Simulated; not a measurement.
A 3-atom cell of Na2Se started from a crystallographic database, relaxed with r2SCAN in a PAW code: the symmetry is Fm-3m (No. 225, cubic); a = 6.782 Å in the conventional setting, 25.99 Å³ an atom. Na is surrounded by 4 Se at 2.94 Å; Se is surrounded by 8 Na at 2.94 Å. The primitive cell holds 3 atoms in 77.98 Å³. The values are computed, non-magnetic, and not measurements.

Computed values: Without spin-orbit coupling PBE's valence top is a threefold level at Γ and the gap is 2.094 eV; with it the level splits into four states above two, Δ₀ = 0.346 eV apart. HSE06+SOC (4×4×4) gives a least gap of 2.88 eV, direct. In PBE's bands the lowest conduction level rises by 0.133 eV from Γ to the point 0.0926 1/Å along Γ–X; the direct gap at Γ is 2.09 eV. r2SCAN's ε∞ is 3.52.

Q: If the centre of gravity stays and the conduction band doesn't move, what gap follows with spin-orbit coupling?

A: The fourfold level rises by Δ₀/3 = 0.115 eV and the twofold one falls by 2Δ₀/3, so E_g ≈ 2.094 − 0.115 = 1.979 eV. The PBE+SOC run gives 1.981 eV, +0.002 eV from the estimate.

Q: At what wavelength does absorption set in by HSE06+SOC, excitons left aside?

A: λ = 1239.84 eV nm/E: 430 nm for the least gap. The direct edge lies in the visible range.

Q: Estimate the electron mass at Γ from the rise of PBE's conduction level.

A: A parabola gives m*/mₑ = (ħ²/2mₑ) k²/ΔE = 3.810 × 0.0926²/0.133 = 0.246. The band flattens away from Γ; with E(1 + E/E_g) = ħ²k²/2m* the mass at the edge is 0.246/(1 + 0.133/2.09) = 0.231 (1/E_g is only a rough value for the bending). It is PBE's mass, and a gap that is too small makes it too light.

Q: What refractive index and reflectivity at normal incidence follow, below the gap and above the phonons?

A: n = √3.52 = 1.876; R = ((n − 1)/(n + 1))² = (0.876/2.876)² = 9.3 % a face.

Only the levels marked +SOC include spin-orbit coupling.

The meshes of the hybrids are coarse, so their gaps aren't converged to the digits shown.

Time and hardware: 7 timed runs behind this (inputs of 3 atoms) needed 2.1 s to 3.8 min of wall time each (median 14 s), on 2 threads (processor not recorded). For example: PBE band structure, 3.8 s; PBE relaxation, 5.8 s; r2SCAN relaxation, 14 s. Launch command: `dft run input.yaml --threads 2 --pin off --max-ram 2211MiB --backend cpu --events-out ev --progress --plain --runs-dir out`. This isn't a like-for-like benchmark. The program was a development build.
